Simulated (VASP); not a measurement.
A run of VASP 6.6.1 is set up as follows.

Contents of INCAR:

```
PREC = Accurate
ENCUT = 520
EDIFF = 1E-7
ISMEAR = -1
SIGMA = 0.05
LREAL = Auto
LASPH = True
NELM = 80
ALGO = Fast
ISIF = 2
LWAVE = False
LCHARG = True
GGA = PS
LELF = True
LVHAR = True
NBANDS = 88
NELECT = 128.0
```

The input KPOINTS:

```
regular mesh
0
Gamma
  2 2 2
```

POSCAR

```
Be8H15O16
1.0
   -4.5098960000     -4.6574550000      0.0000000000
    4.5098960000     -4.6574550000      0.0000000000
    0.0000000000      0.0000000000      7.0281110000
Be H O
8 15 16
Direct
    0.8930183315      0.9202251673      0.8971400708
    0.8172247525      0.3558837371      0.3684347046
    0.1376136948      0.5607720115      0.1135867091
    0.1213354895      0.1523118136      0.6325881876
    0.4390936464      0.3901789929      0.8900257836
    0.3245610819      0.8805605994      0.3746668201
    0.5738923084      0.1174294543      0.1705721495
    0.6149056533      0.6705388652      0.5847801778
    0.8541304433      0.5888249905      0.8860560114
    0.8858546273      0.6570910372      0.3426098421
    0.9943300121      0.2116290363      0.1188655102
    0.2699157537      0.5854440941      0.5488387989
    0.7524058419      0.3648137555      0.6754873393
    0.0167574821      0.9133856970      0.1879594673
    0.2350768038      0.1963175951      0.3689327047
    0.1116533588      0.4861409301      0.8174315972
    0.3574571169      0.1292035164      0.9213001901
    0.4436923470      0.7171132862      0.0301361205
    0.7809046900      0.0892701157      0.5521967425
    0.1420761650      0.8229787845      0.7556084416
    0.5316945951      0.4260602302      0.2062574140
    0.6375932509      0.7953352476      0.3367618980
    0.5782913386      0.9494528908      0.7768090174
    0.8074201603      0.5834682111      0.4296744886
    0.9860921272      0.6610735459      0.9346465928
    0.8914040521      0.1991486210      0.5324332527
    0.3974781248      0.5874159859      0.0305060634
    0.6557623843      0.4804590070      0.7541002127
    0.0930425721      0.7871162270      0.2643099974
    0.1035594949      0.3383986131      0.1851422096
    0.2345964500      0.3434016198      0.7554092415
    0.2573029635      0.0963236416      0.4554139797
    0.5003820840      0.1397529254      0.9605141410
    0.3901858597      0.6799264656      0.5282642804
    0.8558604934      0.0679487544      0.0904510472
    0.0939572017      0.9539326867      0.8032883943
    0.5591165979      0.2899307896      0.2890534882
    0.5229663710      0.8795377864      0.2497541658
    0.6949088527      0.8777955534      0.7224274062
```

Potentials or basis: VASP PAW PBE potentials, release 64 (Be, H, O).

Launch:

```sh
$ cat potpaw_PBE.64/Be/POTCAR potpaw_PBE.64/H/POTCAR potpaw_PBE.64/O/POTCAR > POTCAR
$ mpirun -np 1 vasp_std > vasp.out
```

Problem. What does it give for the largest force?

Solution. 6.759 eV/Å.

Problem. What does it give for the band gap on the k mesh?

Solution. 3.72 eV, indirect (least direct gap 3.76 eV).

Forces in eV/Å, atoms in the order of the input:
```
Be   0.786  1.112  1.484
Be  -0.813  1.107 -0.494
Be   1.143 -1.057  0.263
Be  -0.211  0.079  1.112
Be  -0.424 -1.275 -1.716
Be   0.255  2.456  0.068
Be  -4.880  1.495 -2.710
Be  -2.164 -0.346  2.756
H   -0.478 -0.524  0.413
H   -0.163 -3.611 -1.626
H    0.121 -0.067  0.222
H   -0.972 -1.681  0.039
H    2.407  0.048  1.808
H   -0.767  0.703  0.801
H    3.606 -2.341 -4.287
H   -2.775  0.236 -0.908
H    0.142  1.470  0.185
H    1.672 -4.307  0.195
H   -0.585 -1.455  0.333
H   -0.806  0.165 -0.335
H   -0.950  1.401  1.284
H    2.508  0.181 -2.687
H    1.462  0.078  0.687
O    1.573  2.606  1.943
O   -0.721  3.084 -0.474
O    1.163  1.538  0.418
O   -2.347  6.336  0.190
O   -2.156  0.734 -1.264
O   -0.769 -0.838 -0.716
O    1.369  0.880  0.299
O    3.848 -0.176  0.990
O   -4.087  2.303  4.701
O    1.732 -0.458 -0.920
O    2.377  1.370 -0.641
O   -0.560  0.276 -0.773
O    0.962 -4.081 -2.548
O    2.956 -5.460  1.468
O   -2.015 -1.529  1.559
O   -1.440 -0.452 -1.117
```

Caveat: the k mesh is coarse (spacing up to 0.48 Å⁻¹), so the values aren't converged; the cell carries a net charge on a neutralising background, which shifts energy and pressure; the cell is charged against a uniform background, so pressure and absolute levels hang on convention; the PAW data sets were made with another functional, which shifts forces and pressure a little. As with any semilocal functional, this PBEsol gap is likely too small.

Timing: the PBEsol single point behind this (39 atoms in its input) took 8.4 min on one MPI rank of AMD EPYC 7R43 (Zen 3). The host was shared with other jobs, which can slow a run.
